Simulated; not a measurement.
Wanted: an ASE script for a run.

| Item | Value |
| --- | --- |
| Task | single point |
| Functional | PBEsol |
| Dispersion | D4 |
| Potentials or basis | built-in PAW |
| Cutoff | 420 eV |
| Density cutoff | 1680 eV |
| k mesh | 8 × 8 × 5 |
| Occupations | tetrahedron |
| Spin | spin-orbit coupling, no magnetisation |
| Driver | calculator |

The structure of SnS2 (Berndtite-2T) lies in SnS2.cif:

```cif
data_SnS2
_cell_length_a 3.63900000
_cell_length_b 3.63900000
_cell_length_c 5.86800000
_cell_angle_alpha 90.00000000
_cell_angle_beta 90.00000000
_cell_angle_gamma 120.00000000
_space_group_name_H-M_alt 'P-3m1'
_space_group_name_Hall '-P 3 2"'
_space_group_IT_number 164
loop_
_space_group_symop_operation_xyz
'x,y,z'
'-x,-y,-z'
'-y,x-y,z'
'y,-x+y,-z'
'-x+y,-x,z'
'x-y,x,-z'
'y,x,-z'
'-y,-x,z'
'x-y,-y,-z'
'-x+y,y,z'
'-x,-x+y,-z'
'x,x-y,z'
loop_
_atom_site_label
_atom_site_type_symbol
_atom_site_symmetry_multiplicity
_atom_site_Wyckoff_symbol
_atom_site_fract_x
_atom_site_fract_y
_atom_site_fract_z
_atom_site_occupancy
Sn1 Sn 1 a 0.0000000000 0.0000000000 0.0000000000 1
S1 S 2 d 0.6666666667 0.3333333333 0.7500000000 1
```

These files were run (other wordings do the same):

run.py

```python
import json

import ase.io
import numpy as np
from ase.calculators.calculator import CalculationFailed, Calculator
from ase.stress import full_3x3_to_voigt_6_stress
from ase.units import GPa

import dft as az

class DftCalculator(Calculator):
    implemented_properties = ["energy", "free_energy", "forces", "stress", "magmom"]

    def calculate(self, atoms, properties, system_changes):
        super().calculate(atoms, properties, system_changes)
        structure = atoms.copy()
        structure.set_constraint()
        structure.set_momenta(None)
        structure.set_masses(None)
        outcome = (
            az.Crystal.from_ase(structure)
            .symmetry(detect=False)
            .calculation()
            .basis(xc_grid=2)
            .kpoints(8, 8, 5)
            .functional("pbesol", dispersion="d4")
            .pseudopotentials(kind="paw_fr")
            .spin("noncollinear", soc=True)
            .scf(tolerance=2e-10)
            .occupations(method="tetrahedron")
            .forces()
            .stress()
            .run(threads=2)
        )
        if not outcome.report["converged"]:
            raise CalculationFailed("SCF not converged")
        report = outcome.report
        self.results = {
            "free_energy": report["lagrangian_ev"],
            "energy": report["lagrangian_ev"],
            "forces": np.array(report["forces_ev_ang"]),
            "stress": -GPa * full_3x3_to_voigt_6_stress(report["stress_gpa"]),
            "magmom": report["magnetization_mub"],
        }

np.set_printoptions(precision=5, suppress=True, linewidth=110)
atoms = ase.io.read("SnS2.cif")
atoms.info.pop("occupancy", None)
atoms.calc = DftCalculator()
print(f"free energy {atoms.get_potential_energy():.6f} eV")
print("forces (eV/A)", atoms.get_forces(), sep="\n")
print("stress (GPa, Voigt, tension positive)", atoms.get_stress() / GPa, sep="\n")
print(f"moment {atoms.get_magnetic_moment():.4f} muB")
```

Potentials or basis: built-in PAW.

Command:

```console
$ python run.py
```

Results of the run:

```yaml
Pressure: -0.3 GPa
Largest_force: 0.103 eV/Å
Band_gap_on_the_k_mesh: 1.37 eV, indirect (least direct gap 1.86 eV)
```

Caveat: odd divisions of the mesh miss points on the zone boundary, where band edges often lie, so the gap on the mesh can be too wide; with tetrahedron occupations forces and stress needn't match the slope of the energy.

It took 50 s on 2 threads of Intel(R) Xeon(R) 6975P-C (Granite Rapids) (shared host), peak memory 1.5 GiB.
